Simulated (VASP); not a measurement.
# LiHF2 (Cm) in VASP: a series of runs

The runs below take LiHF2 through single point, with PBEsol.

All numbers are computed with VASP 6.6.1; they aren't measurements. Logs are shortened: lines on timing, memory, paths and dates and some standing lists are left out, and cuts for length are marked.

## (1) The cell of the first run

The structure is monoclinic, space group Cm (No. 8). The conventional cell has a = 5.082 Å, b = 2.934 Å, c = 4.684 Å, α = 90.00°, β = 111.20°, γ = 90.00°. Li (site symmetry m) has 1 H at 1.92 Å and 6 F at 1.99 Å as nearest neighbours. Around H (site symmetry m) lie 1 F at 0.80 Å. F (site symmetry m) has 1 H at 0.80 Å as nearest neighbours. Around F (site symmetry m) lie 1 H at 1.84 Å and 3 Li at 1.99 Å.

The cell comes from a database or a generator and needn't be the stable form of this composition.

## (2) Single point, PBEsol (atom 2 (H) moved by (-0.600, -0.600) A along y and z)

Contents of INCAR:

```
PREC     = Accurate       # precision mode
ENCUT    = 520            # plane-wave cutoff, eV
EDIFF    = 1E-6           # SCF threshold, eV
ISMEAR   = 0              # smearing method
SIGMA    = 0.05           # smearing width, eV
LREAL    = F              # projectors in reciprocal space
LASPH    = T              # aspherical terms in the spheres
NELM     = 100            # most SCF steps
ALGO     = Normal         # electronic algorithm
ISIF     = 2              # what is computed and relaxed
LWAVE    = F              # write WAVECAR
LCHARG   = F              # write CHGCAR
GGA      = PS             # functional
NBANDS   = 17             # bands
```

Contents of KPOINTS:

```
Automatic mesh
0
Gamma
  9 9 9
```

Contents of POSCAR:

```
LiHF2
1.0
    1.4669835874      0.8469633691      4.3666887241
   -1.4669835874      0.8469633691      4.3666887241
    0.0000000000     -1.6939267382      4.3666887241
Li H F
1 1 2
Direct
    0.0000000000      0.0000000000      0.0000000000
    0.3361298440      0.3361298440      0.6903364259
    0.4133018800      0.4133018800      0.4133018800
    0.5866981200      0.5866981200      0.5866981200
```

Potentials or basis: VASP PAW PBE potentials, release 64 (Li_sv, H, F).

On the command line:

```
cat potpaw_PBE.64/Li_sv/POTCAR potpaw_PBE.64/H/POTCAR potpaw_PBE.64/F/POTCAR > POTCAR
mpirun -np 1 vasp_std > vasp.out
```

OUTCAR:

```text
PREC = Accurate
   ENCUT = 520
   EDIFF = 1E-6
   ISMEAR = 0
   LREAL = F
   LASPH = T
   NELM = 100
   ISIF = 2
   GGA = PS

 ion  position               nearest neighbor table
   1  0.000  0.000  0.000-   4 1.99   4 1.99   3 1.99   3 1.99   4 1.99   3 1.99
   2  0.336  0.336  0.690-   3 0.80
   3  0.413  0.413  0.413-   2 0.80   1 1.99   1 1.99   1 1.99
   4  0.587  0.587  0.587-   1 1.99   1 1.99   1 1.99

  LATTYP: Found a trigonal (rhomboedric) cell.
 ALAT       =     4.6837333621
 COS(alpha) =     0.8038012759

  Lattice vectors:

 A1 = (   1.4669835874,   0.8469633691,   4.3666887241)
 A2 = (  -1.4669835874,   0.8469633691,   4.3666887241)
 A3 = (   0.0000000000,  -1.6939267382,   4.3666887241)

Analysis of symmetry for initial positions (statically):
=====================================================================
 Subroutine PRICEL returns:
 Original cell was already a primitive cell.

 Routine SETGRP: Setting up the symmetry group for a
 trigonal (rhombohedral) supercell.

 Subroutine GETGRP returns: Found  2 space group operations
 (whereof  2 operations were pure point group operations)
 out of a pool of 12 trial point group operations.

The static configuration has the point symmetry C_1h.

Analysis of symmetry for dynamics (positions and initial velocities):
=====================================================================
 Subroutine PRICEL returns:
 Original cell was already a primitive cell.

 Routine SETGRP: Setting up the symmetry group for a
 trigonal (rhombohedral) supercell.

 Subroutine GETGRP returns: Found  2 space group operations
 (whereof  2 operations were pure point group operations)
 out of a pool of 12 trial point group operations.

The dynamic configuration has the point symmetry C_1h.

 Subroutine INISYM returns: Found  2 space group operations
 (whereof  2 operations are pure point group operations),
 and found     1 'primitive' translations

----------------------------------------------------------------------------------------

                                     Primitive cell

  volume of cell :      32.5532

  direct lattice vectors                    reciprocal lattice vectors
     1.466983587  0.846963369  4.366688724     0.340835442  0.196781434  0.076335492
    -1.466983587  0.846963369  4.366688724    -0.340835442  0.196781434  0.076335492
[... 73 lines left out ...]
   total plane-waves  NPLWV =  46656
   dimension x,y,z NGX =    36 NGY =   36 NGZ =   36
   dimension x,y,z NGXF=    72 NGYF=   72 NGZF=   72
   ions per type =               1   1   2
   NGX,Y,Z   is equivalent  to a cutoff of  12.78, 12.78, 12.78 a.u.
   NGXF,Y,Z  is equivalent  to a cutoff of  25.56, 25.56, 25.56 a.u.
 SYSTEM =  unknown system
   PREC   = accura    normal or accurate (medium, high low for compatibility)
   ISTART =      0    job   : 0-new  1-cont  2-samecut
   ICHARG =      2    charge: 1-file 2-atom 10-const
   ISPIN  =      1    spin polarized calculation?
   LNONCOLLINEAR =      F non collinear calculations
   LSORBIT =      F    spin-orbit coupling
   LASPH  =      T    aspherical Exc in radial PAW
   ENCUT  =  520.0 eV  38.22 Ry    6.18 a.u.   8.71  8.71  8.71*2*pi/ulx,y,z
   NELM   =    100;   NELMIN=  2; NELMDL= -5     # of ELM steps
   EDIFF  = 0.1E-05   stopping-criterion for ELM
[... 8 lines left out ...]
   TEBEG  =    0.0;   TEEND  =   0.0 temperature during run
   PSTRESS=    0.0 pullay stress
   NELECT =      18.0000    total number of electrons
   NUPDOWN=      -1.0000    fix difference up-down
   EMIN   =  10.00;   EMAX   =-10.00  energy-range for DOS
[... 5 lines left out ...]
     AMIX     =   0.40;   BMIX     =  1.00
     AMIX_MAG =   1.60;   BMIX_MAG =  1.00
  volume/ion in A,a.u.               =       8.14        54.92
  Fermi-wavevector in a.u.,A,eV,Ry     =   1.343697  2.539218 24.565598  1.805520
  Thomas-Fermi vector in A             =   2.471750
   LORBIT       =      0    0 simple, 1 ext, 2 COOP (PROOUT), +10 PAW based schemes
   GGA     = PS    functional components
   LHFCALC =     F    Hartree Fock is set to
   AEXX    =    0.0000 exact exchange contribution
   IVDW    =     0    specifies the selected vdW correction
   LEPSILON=     F    determine dielectric tensor
   LRPA    =     F    only Hartree local field effects (RPA)
 non-spin polarized calculation
 Gauss-broadening in eV      SIGMA  =   0.05
  energy-cutoff  :      520.00
  volume of cell :       32.55
 maximum number of plane-waves:       898
   NGX = 17   NGY = 17   NGZ = 17

 number of electron      17.9999999 magnetization

 Free energy of the ion-electron system (eV)
  ---------------------------------------------------
  ext. energy  EPLUGINS =         0.00000000
  ---------------------------------------------------
  free energy    TOTEN  =       -16.15077397 eV

  energy without entropy =      -16.15077397  energy(sigma->0) =      -16.15077397

 E-fermi :  -0.1864     XC(G=0):  -9.4642

 val. band max:       -0.5665700061   @ k =   0.4444   0.4444   0.4444
 cond. band min:       4.6734422111   @ k =   0.0000   0.0000   0.0000
 fundamental gap:      5.2400122172
 Fermi energy:        -0.1864240161

 k-point     1 :       0.0000    0.0000    0.0000
  band No.  band energies     occupation
      1     -42.7007      2.00000
      2     -27.5300      2.00000
      3     -19.9870      2.00000
      4     -10.2065      2.00000
      5      -6.2257      2.00000
      6      -5.7060      2.00000
[... 457 lines left out ...]
      4     -10.3861      2.00000
      5      -6.9737      2.00000
      6      -6.2155      2.00000
[... 9 lines left out ...]
     16      18.1828      0.00000
     17      20.4170      0.00000

 [... further k-points ...]
[... 5 lines left out ...]
  --------------------------------------------------------------------------------------
  -------------------------------------------------------------------------------------
  Total        0.5112343      6.4129525      6.8515591      0.0000000     -5.3258848      0.0000000
  in kB       25.1615397    315.6277915    337.2147980      0.0000000   -262.1253256      0.0000000
  external PRESSURE =     226.0013764 kB  Pullay stress =       0.0000000 kB

 VOLUME and BASIS-vectors are now :
 -----------------------------------------------------------------------------
  energy-cutoff  :      520.00
  volume of cell :       32.55
      direct lattice vectors                 reciprocal lattice vectors
     1.466983587  0.846963369  4.366688724     0.340835442  0.196781434  0.076335492
    -1.466983587  0.846963369  4.366688724    -0.340835442  0.196781434  0.076335492
     0.000000000 -1.693926738  4.366688724     0.000000000 -0.393562869  0.076335492

 POSITION                                       TOTAL-FORCE (eV/Angst)
 -----------------------------------------------------------------------------------
      0.00000      0.00000      0.00000         0.000000     -0.304629     -2.323908
      0.00000     -0.60000      5.95003         0.000000     -9.678056     11.409879
      0.00000      0.00000      5.41428         0.000000     10.292793    -10.361100
      0.00000      0.00000      7.68578         0.000000     -0.310109      1.275129
 -----------------------------------------------------------------------------------
    total drift:                                0.000000      0.000006      0.001021

  FREE ENERGIE OF THE ION-ELECTRON SYSTEM (eV)
  ---------------------------------------------------
  free  energy   TOTEN  =       -16.1507739657 eV

  energy  without entropy=      -16.1507739657  energy(sigma->0) =      -16.15077397
```

OSZICAR:

```text
N       E                     dE             d eps       ncg     rms          rms(c)
DAV:   1     0.818464025478E+02    0.81846E+02   -0.96537E+03  7050   0.105E+03
DAV:   2    -0.141881383130E+02   -0.96035E+02   -0.93435E+02  8962   0.253E+02
DAV:   3    -0.177102747000E+02   -0.35221E+01   -0.35033E+01  8774   0.440E+01
DAV:   4    -0.177922371916E+02   -0.81962E-01   -0.81913E-01  8296   0.739E+00
DAV:   5    -0.177944304119E+02   -0.21932E-02   -0.21931E-02  8412   0.989E-01    0.718E+00
DAV:   6    -0.163225344069E+02    0.14719E+01   -0.29602E+00  7103   0.143E+01    0.272E+00
DAV:   7    -0.162029808847E+02    0.11955E+00   -0.10608E-01  8945   0.292E+00    0.167E+00
DAV:   8    -0.161488963100E+02    0.54085E-01   -0.84118E-02  8586   0.288E+00    0.235E-01
DAV:   9    -0.161500314439E+02   -0.11351E-02   -0.52088E-03  7629   0.627E-01    0.140E-01
DAV:  10    -0.161507520569E+02   -0.72061E-03   -0.10735E-03  7488   0.320E-01    0.399E-02
DAV:  11    -0.161507678066E+02   -0.15750E-04   -0.91615E-05  9138   0.835E-02    0.157E-02
DAV:  12    -0.161507733700E+02   -0.55634E-05   -0.10369E-05  7606   0.337E-02    0.613E-03
DAV:  13    -0.161507739657E+02   -0.59562E-06   -0.32358E-06  8889   0.176E-02
   1 F= -.16150774E+02 E0= -.16150774E+02  d E =-.801259E-29
```

stdout:

```text
POSCAR found type information on POSCAR LiH F
 POSCAR found :  3 types and       4 ions
 scaLAPACK will be used
 -----------------------------------------------------------------------------
|                                                                             |
|                                                                             |
|     You enforced a specific xc type in the INCAR file but a different       |
|     I HOPE YOU KNOW WHAT YOU ARE DOING!                                     |
|                                                                             |
 -----------------------------------------------------------------------------

 LDA part: xc-table for (Slater+PW92), standard interpolation
 POSCAR, INCAR and KPOINTS ok, starting setup
 FFT: planning ... GRIDC
 FFT: planning ... GRID_SOFT
 FFT: planning ... GRID
 WAVECAR not read
 entering main loop
```

It took 2.1 min on 1 thread of Intel Xeon Platinum 8488C (Sapphire Rapids), shared host; peak memory 0.26 GiB.

What came out:

```
Free energy            : -16.1508 eV
Largest force          : 14.962 eV/Å
Band gap on the k mesh : 5.24 eV, indirect (least direct gap 5.26 eV)
```

Forces on the atoms (eV/Å):
```
Li    0.000  -0.305  -2.324
H     0.000  -9.678  11.410
F     0.000  10.293 -10.361
F     0.000  -0.310   1.275
```

Caveat: the cutoff is under 1.25 times the usual one of these potentials, so pressure, stress and relaxed cells hold a basis-set (Pulay) error; the PAW data sets were made with another functional, which shifts forces and pressure a little; an odd mesh through Γ misses points on the zone boundary, where band edges often lie.

## (3) Single point, PBEsol (atom 2 (H) moved by (-0.600, +0.300) A along y and z)

Contents of INCAR:

```
ALGO     = Fast           # electronic algorithm
EDIFF    = 1E-6           # SCF threshold, eV
ENCUT    = 520            # plane-wave cutoff, eV
GGA      = PS             # functional
ISIF     = 2              # what is computed and relaxed
ISMEAR   = 0              # smearing method
LASPH    = T              # aspherical terms in the spheres
LCHARG   = F              # write CHGCAR
LREAL    = F              # projectors in reciprocal space
LWAVE    = F              # write WAVECAR
NBANDS   = 17             # bands
NELM     = 100            # most SCF steps
PREC     = Accurate       # precision mode
SIGMA    = 0.05           # smearing width, eV
```

Contents of KPOINTS:

```
k-points
0
Gamma
  9 9 9
```

Changes to POSCAR since step 2:

```diff
@@ -9,3 +9,3 @@
     0.0000000000      0.0000000000      0.0000000000
-    0.3361298440      0.3361298440      0.6903364259
+    0.4048317870      0.4048317870      0.7590383690
     0.4133018800      0.4133018800      0.4133018800
```

Potentials or basis: VASP PAW PBE potentials, release 64 (Li_sv, H, F).

On the command line:

```
cat potpaw_PBE.64/Li_sv/POTCAR potpaw_PBE.64/H/POTCAR potpaw_PBE.64/F/POTCAR > POTCAR
mpirun -np 1 vasp_std > vasp.out
```

OUTCAR:

```text
EDIFF = 1E-6
   ENCUT = 520
   GGA = PS
   ISIF = 2
   ISMEAR = 0
   LASPH = T
   LREAL = F
   NELM = 100
   PREC = Accurate

 ion  position               nearest neighbor table
   1  0.000  0.000  0.000-   4 1.99   4 1.99   3 1.99   3 1.99   4 1.99   3 1.99
   2  0.405  0.405  0.759-   4 1.03
   3  0.413  0.413  0.413-   1 1.99   1 1.99   1 1.99
   4  0.587  0.587  0.587-   2 1.03   1 1.99   1 1.99   1 1.99

  LATTYP: Found a trigonal (rhomboedric) cell.
[... 663 lines left out ...]
      6      -5.0051      2.00000
[... 9 lines left out ...]
     16      17.6769      0.00000
     17      20.2964      0.00000

 [... further k-points ...]
[... 5 lines left out ...]
  --------------------------------------------------------------------------------------
  -------------------------------------------------------------------------------------
  Total        0.4074734     -1.1278375      0.7458609      0.0000000      0.1215997      0.0000000
  in kB       20.0547163    -55.5090437     36.7092108      0.0000000      5.9847989      0.0000000
  external PRESSURE =       0.4182945 kB  Pullay stress =       0.0000000 kB

 VOLUME and BASIS-vectors are now :
 -----------------------------------------------------------------------------
  energy-cutoff  :      520.00
  volume of cell :       32.55
      direct lattice vectors                 reciprocal lattice vectors
     1.466983587  0.846963369  4.366688724     0.340835442  0.196781434  0.076335492
    -1.466983587  0.846963369  4.366688724    -0.340835442  0.196781434  0.076335492
     0.000000000 -1.693926738  4.366688724     0.000000000 -0.393562869  0.076335492

 POSITION                                       TOTAL-FORCE (eV/Angst)
 -----------------------------------------------------------------------------------
      0.00000      0.00000      0.00000         0.000000      0.047069      1.232695
      0.00000     -0.60000      6.85003         0.000000      1.972503     -0.885117
      0.00000      0.00000      5.41428         0.000000     -0.725520     -0.374343
      0.00000      0.00000      7.68578         0.000000     -1.294052      0.026765
 -----------------------------------------------------------------------------------
    total drift:                                0.000000      0.000084      0.001071

  FREE ENERGIE OF THE ION-ELECTRON SYSTEM (eV)
  ---------------------------------------------------
  free  energy   TOTEN  =       -17.6504571477 eV

  energy  without entropy=      -17.6504571477  energy(sigma->0) =      -17.65045715
```

Run time: 2.7 min. Hardware: 1 thread of Intel Xeon Platinum 8488C (Sapphire Rapids), shared host; peak memory 0.26 GiB.

What came out:

```yaml
Free_energy: -17.6505 eV
Largest_force: 2.162 eV/Å
Band_gap_on_the_k_mesh: 5.73 eV, indirect (least direct gap 5.75 eV)
```

Forces on the atoms (eV/Å):
```
Li   0.000  0.047  1.233
H    0.000  1.973 -0.885
F    0.000 -0.726 -0.374
F    0.000 -1.294  0.027
```

Caveat: the cutoff is under 1.25 times the usual one of these potentials, so pressure, stress and relaxed cells hold a basis-set (Pulay) error; the PAW data sets were made with another functional, which shifts forces and pressure a little; an odd mesh through Γ misses points on the zone boundary, where band edges often lie.

## (4) Single point, PBEsol (atom 2 (H) moved by (-0.600, -0.300) A along y and z)

Contents of INCAR:

```
SYSTEM = LiHF2
  ALGO = Fast
  EDIFF = 1E-6
  ENCUT = 520
  GGA = PS
  ISIF = 2
  ISMEAR = 0
  LASPH = .True.
  LCHARG = .False.
  LREAL = .False.
  LWAVE = .False.
  NBANDS = 17
  NELM = 100
  PREC = Accurate
  SIGMA = 0.05
```

Contents of KPOINTS:

```
k-points
0
Gamma
  9 9 9
  0 0 0
```

Changes to POSCAR since step 3:

```diff
@@ -9,3 +9,3 @@
     0.0000000000      0.0000000000      0.0000000000
-    0.4048317870      0.4048317870      0.7590383690
+    0.3590304917      0.3590304917      0.7132370736
     0.4133018800      0.4133018800      0.4133018800
```

On the command line:

```
cat potpaw_PBE.64/Li_sv/POTCAR potpaw_PBE.64/H/POTCAR potpaw_PBE.64/F/POTCAR > POTCAR
mpirun -np 1 vasp_std > vasp.out
```

Run time: 2.9 min. Hardware: 1 thread of Intel Xeon Platinum 8488C (Sapphire Rapids), shared host; peak memory 0.26 GiB.

The run converged. Its results:

```yaml
Free_energy: -17.6335 eV
Largest_force: 2.268 eV/Å
Band_gap_on_the_k_mesh: 5.72 eV, indirect (least direct gap 5.74 eV)
```

Forces in eV/Å, atoms in the order of the input:
```
Li   0.000 -0.103 -1.311
H    0.000  2.055  0.958
F    0.000 -1.170 -0.026
F    0.000 -0.782  0.379
```

Levels at points of the mesh, in eV from the valence-band top:
```
           k point  band 6  band 7  band 8  band 9  band 10  band 11  band 12  band 13
(0.00, 0.00, 0.00)   -3.03   -0.57   -0.08   -0.03     5.72    11.56    14.58    17.81
```

Caveat: the cutoff is under 1.25 times the usual one of these potentials, so pressure, stress and relaxed cells hold a basis-set (Pulay) error; the PAW data sets were made with another functional, which shifts forces and pressure a little; an odd mesh through Γ misses points on the zone boundary, where band edges often lie.

## (5) The runs side by side

```tsv
cell	gap on the mesh (eV)	largest force (eV/Å)
atom 2 (H) moved by (-0.600, -0.600) A along y and z	5.24	14.96
atom 2 (H) moved by (-0.600, +0.300) A along y and z	5.73	2.16
atom 2 (H) moved by (-0.600, -0.300) A along y and z	5.72	2.27
```

Alike in all rows: task single point; level PBEsol; potentials or basis VASP PAW PBE potentials, release 64 (Li_sv, H, F); no spin polarisation; k mesh 9 × 9 × 9; cutoff (eV) 520; smearing gaussian 0.05 eV.

Caveats: the cutoff is under 1.25 times the usual one of these potentials, so pressure, stress and relaxed cells hold a basis-set (Pulay) error; the PAW data sets were made with another functional, which shifts forces and pressure a little; an odd mesh through Γ misses points on the zone boundary, where band edges often lie.

Total energies depend on the potentials used, so only differences within one code and one set of settings carry meaning.
